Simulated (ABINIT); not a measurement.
Input of an ABINIT 10.8.3 (patched build) run:

Contents of run.abi:

```
ndtset 2

pp_dirpath "./"
pseudos "Si.upf, C.upf"

acell 3.0815713524 3.0815713524 3.0815713524 Angstrom
rprim
     0.0000000000     0.7071067812     0.7071067812
     0.7071067812     0.0000000000     0.7071067812
     0.7071067812     0.7071067812     0.0000000000
ntypat 2
znucl 14 6
natom 2
typat 1 2
xred
     0.0000000000     0.0000000000     0.0000000000
     0.7500000000     0.7500000000     0.7500000000

ecut 1115.666836 eV

ixc -106132

occopt 3
tsmear 0.05 eV

nstep 100

iomode 3
prtwf 0
prteig 0
prtebands 0
enunit 1
prtden1 1

kptopt1 1
ngkpt1 10 10 10
nshiftk1 1
shiftk1 0.0 0.0 0.0
nband1 8
tolvrs1 1.0e-10

iscf2 -2
getden2 1
nband2 12
nbdbuf2 2
tolwfr2 1.0e-12
kptopt2 -9
ndivsm2 6
prteig2 1
kptbounds2
     0.0000000000     0.0000000000     0.0000000000
     0.5000000000     0.0000000000     0.5000000000
     0.5000000000     0.2500000000     0.7500000000
     0.3750000000     0.3750000000     0.7500000000
     0.0000000000     0.0000000000     0.0000000000
     0.5000000000     0.5000000000     0.5000000000
     0.6250000000     0.2500000000     0.6250000000
     0.5000000000     0.2500000000     0.7500000000
     0.5000000000     0.5000000000     0.5000000000
     0.3750000000     0.3750000000     0.7500000000
```

Potentials or basis: PseudoDojo NC SR PBE v0.4.1 standard.

Launch:

```bash
$ abinit run.abi > log 2>&1
```

Problem. What does it give for the pressure?

Solution. 4.9 GPa.

Problem. Estimate the band gap along the path.

Solution. 1.46 eV, indirect (least direct gap 4.63 eV).

Problem. What does it give for the band gap on the k mesh?

Solution. 1.46 eV, indirect (least direct gap 4.63 eV).

Levels at the corners of the path, in eV from the valence-band top:
```
point  band 1  band 2  band 3  band 4  band 5  band 6  band 7  band 8
    Γ  -15.37    0.00    0.00    0.00    6.29    7.36    7.36    7.36
    X  -10.38   -7.77   -3.17   -3.17    1.46    4.39   14.04   14.04
    W  -10.15   -7.00   -4.96   -4.64    5.28    9.48    9.50    9.85
    K  -10.38   -7.25   -5.50   -2.58    3.20    7.82   11.89   12.49
    Γ  -15.37    0.00    0.00    0.00    6.29    7.36    7.36    7.36
    L  -11.82   -8.50   -1.05   -1.05    5.48    7.30    7.30   10.14
    U  -10.38   -7.25   -5.50   -2.58    3.20    7.82   11.89   12.49
    W  -10.15   -7.00   -4.96   -4.64    5.28    9.48    9.50    9.85
    L  -11.82   -8.50   -1.05   -1.05    5.48    7.30    7.30   10.14
    K  -10.38   -7.25   -5.50   -2.58    3.20    7.82   11.89   12.49
```

Caveat: the potentials were made for another functional, which shifts forces and pressure.

**The experiment to reproduce.**

From “Insight into the structural, elastic and electronic properties of a new orthorhombic 6O-SiC polytype”, 2020, pmc:7200658, for a bulk crystal of SiC: band gap 2.4 eV (indirect).

Measured gap of SiC: 2.4 eV (indirect; quoted in “Insight into the structural, elastic and electronic properties of a new orthorhombic 6O-SiC polytype”, 2020, pmc:7200658). This calculation gives 1.46 eV (-0.94 eV). The value is that of BP86, without temperature or zero-point motion.

Run time: the BP86 band structure behind this (2 atoms in its input) took 54 s of wall time on one thread of Arm Neoverse V1. The host was shared with other jobs.
